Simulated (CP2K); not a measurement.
Runs of CP2K 2026.2 on CdSe. It takes space group F-43m (No. 216, cubic). Conventional cell: a = 6.141 Å, b = 6.141 Å, c = 6.141 Å, α = 90.00°, β = 90.00°, γ = 90.00°. Cd (site symmetry -43m) has 4 Se at 2.66 Å as nearest neighbours. Se (site symmetry -43m) has 4 Cd at 2.66 Å as nearest neighbours. Measurements of this composition are mostly on another form, of space group No. 186.

```tsv
level	cutoff radius of the dispersion sum (A)	gap on the mesh (eV)	pressure (GPa)	relaxed volume (Å³/atom)
revPBE+D4	20	0.68	0.0	28.61
revPBE+D3(BJ)+ATM	20	0.69	0.0	28.43
revPBE+D3(BJ)	20	0.70	0.0	(c)
revPBE+D3	20	0.70	0.0	(a)
revPBE	-	0.52	0.0	(b)
```

Alike in all rows: task relaxation of cell and atoms; potentials or basis POTENTIAL_UZH Cd GTH-PBE-q12, Se GTH-PBE-q6; DZVP-MOLOPT-PBE-GTH basis; no spin polarisation; cell relaxed; k mesh 6 × 6 × 6; smearing fermi-dirac 0.05 eV.

Fill in the values left out.

(a) 28.31; (b) 30.74; (c) 28.35.

Caveats: the potentials were made for another functional, which shifts forces and pressure; the basis of atomic orbitals isn't converged, which shifts pressures, moduli and gaps; the run breaks the cell's symmetry a little.

A k mesh can miss the band edges, and the runs leave out spin-orbit coupling on Cd, Se.

Time and hardware: 5 timed runs behind this (inputs of 2 atoms) needed 61 to 91 s of wall time each (median 67 s), on one thread of Arm Neoverse V1. Of these: revPBE+D4 cell relaxation, 61 s; revPBE+D3(BJ) cell relaxation, 67 s; revPBE+D3 cell relaxation, 67 s; revPBE cell relaxation, 86 s. The times give a sense of scale, and aren't a controlled comparison. The hosts were shared with other jobs.
